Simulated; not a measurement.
**ZnPt: frozen-core PAW against all-electron methods**

```
Zn Pt
1.0
     2.86400    0.00000    0.00000
     0.00000    2.86400    0.00000
     0.00000    0.00000    3.51000
Zn Pt
1 1
Direct
  0.50000 0.50000 0.50000
  0.00000 0.00000 0.00000
```

Atom numbers follow the list: Zn1, Pt2.

Conventional cell: a = 2.864 Å, b = 2.864 Å, c = 3.510 Å, α = 90.00°, β = 90.00°, γ = 90.00°. Zn (atom 1) has 8 Pt at 2.68 Å and 4 Zn at 2.86 Å as nearest neighbours. Pt (atom 2) is surrounded by 8 Zn at 2.68 Å and 4 Pt at 2.86 Å.

The cell is COD entry 1522602, as deposited and not checked against the literature; nothing was relaxed.

No spin–orbit coupling, which matters for the heavy atoms here.

All numbers are computed: DFT, LDA, PAW with the program's default frozen-core files, scalar-relativistic; DFT, LDA, all-electron LAPW, scalar-relativistic.

For PAW: a Γ-centred 14×14×12 k mesh, Fermi–Dirac smearing of 0.03 eV, cutoff 420 eV, no spin polarisation; the PAW files were made with PBE, and the program remakes their frozen cores for this functional. LAPW targets a basis error of 0.25 meV/atom. The runs share mesh, smearing and spin set-up. Plane-wave (PAW) pressures include the program's estimate of the Pulay term.

Stress and pressure are positive in compression.

Levels count from the Fermi level.

| quantity | PAW | LAPW |
| --- | --- | --- |
| pressure (GPa) | -11.01 | -10.99 |
| stress xx (GPa) | -11.11 | -11.10 |
| stress zz (GPa) | -10.82 | -10.78 |
| highest filled level at A (eV) | -1.249 | -1.247 |
| lowest empty level at A (eV) | 0.210 | 0.212 |
| highest filled level at X (eV) | -1.575 | -1.573 |
| lowest empty level at X (eV) | 1.168 | 1.170 |
| highest filled level at M (eV) | -0.371 | -0.372 |
| lowest empty level at M (eV) | 0.196 | 0.198 |

PAW's pressure differs from the LAPW value by -0.02 GPa.

Of two timed runs behind this (inputs of 2 atoms), the shorter needed 8 s of wall time and the longer 1.8 min, on one thread (processor not recorded). The program was a development build.
